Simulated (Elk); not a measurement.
# RbBr in Elk: the effect of functional

The system is RbBr.

```
Rb Br
1.0
     0.00000    3.42700    3.42700
     3.42700    0.00000    3.42700
     3.42700    3.42700    0.00000
Rb Br
1 1
Cartesian
  0.0000 0.0000 0.0000
  3.4270 3.4270 3.4270
```

Alike in all runs:

```yaml
Program: Elk 11.2.3 (patched build)
Task: band structure
Potentials_or_basis: APW+lo
rgkmax: 8
k_mesh: 7 × 7 × 7
Occupations: fermi-dirac, width 0.05 eV
Spin: no spin polarisation
```

Question: One run gave: gap on the mesh 3.95 eV. Which functional did it use?
A. TB-mBJ
B. PBEsol
C. LDA
D. PBE

Answer: C.

| functional | gap on the mesh (eV) |
| --- | --- |
| PBE | 4.38 |
| LDA | 3.95 |
| PBEsol | 4.23 |
| TB-mBJ | 6.83 |

Caveats: this is a model potential without an energy functional, so only levels have meaning (some runs).

Run times: 4 timed runs behind this (inputs of 2 atoms) needed 7.7 to 35 s of wall time each, on 2 threads of AMD EPYC 9R45 (Zen 5). The hosts were shared with other jobs.
